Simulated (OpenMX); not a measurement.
The system is CdO.

```xyz
4
Lattice="3.6439 0.0000 0.0000 -1.8219 3.1557 0.0000 0.0000 0.0000 5.7285" Properties=species:S:1:pos:R:3 pbc="T T T"
Cd    0.0000    2.1038    5.7208
Cd    1.8219    1.0519    2.8566
O     0.0000    2.1038    2.2126
O     1.8219    1.0519    5.0768
```

Measurements of this composition are mostly on another form, of space group No. 225.

Base run:

| Property | Result |
| --- | --- |
| Program | OpenMX 3.8.5 |
| Functional | PBE |
| Potentials or basis | OpenMX 2013 PBE set, Cd7.0-s3p2d2, O6.0-s2p2d1, grid cutoff 500 Ry |
| k mesh | 7 × 7 × 5 |
| Occupations | fermi-dirac, width 0.05 eV |
| Spin | no spin polarisation |

Its results: band gap on the k mesh none (metal or under the smearing width); pressure 3.4 GPa; largest force 0.059 eV/Å.

The run is repeated on the same cell with these changes: dispersion from none to D3. What comes out?

Band gap on the k mesh none (metal or under the smearing width); pressure 2.4 GPa; largest force 0.058 eV/Å.

Dispersion adds attraction, which lowers the pressure at fixed volume and, as a term added to the energy, leaves the levels alone.

Caveats: the basis of atomic orbitals isn't converged, which shifts pressures, moduli and gaps; pairwise dispersion overbinds metals, which lowers pressure and volume (some runs).

Wall times with 4 atoms in the input: PBE single point, 2 min; PBE+D3 single point, 2 min. They ran on one thread of Arm Neoverse V2. This isn't a like-for-like benchmark. The hosts were shared, so the times are rough.
